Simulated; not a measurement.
AlN: the effect of functional

AlN:

```xyz
4
Lattice="3.0495 0.0000 0.0000 -1.5247 2.6409 0.0000 0.0000 0.0000 4.8793" Properties=species:S:1:pos:R:3 pbc="T T T"
Al    1.5247    0.8803    2.4397
Al    0.0000    1.7606    0.0000
N     1.5247    0.8803    4.2938
N     0.0000    1.7606    1.8541
```

The cell isn't the ideal one: volume scaled by 0.94.

Alike in all runs:

- Program: an electronic-structure code
- Task: single point
- Potentials or basis: all-electron LAPW, scalar-relativistic
- Cutoff: 362 eV (chosen from the basis error)
- Basis error allowed: 0.002 eV/atom
- k mesh: 10 × 10 × 6
- Occupations: fermi-dirac, width 0.05 eV
- Spin: no spin polarisation

```csv
functional,gap on the mesh (eV),pressure (GPa),largest force (eV/Å)
LDA,4.80,8.9,0.17
PBEsol,?,?,?
r2SCAN,5.47,13.6,0.17
```

**Question.** What does the run with functional PBEsol give?

**Answer.** gap on the mesh 4.69 eV; pressure 14.2 GPa; largest force 0.18 eV/Å.

A k mesh can miss the band edges.

Wall times with 4 atoms in the input: LDA single point, 18 s; PBEsol single point, 21 s; r2SCAN single point, 25 s. They ran on 2 threads of AMD EPYC 7R43 (Zen 3). The times give a sense of scale, and aren't a controlled comparison. The hosts were shared with other jobs. The program was a development build.
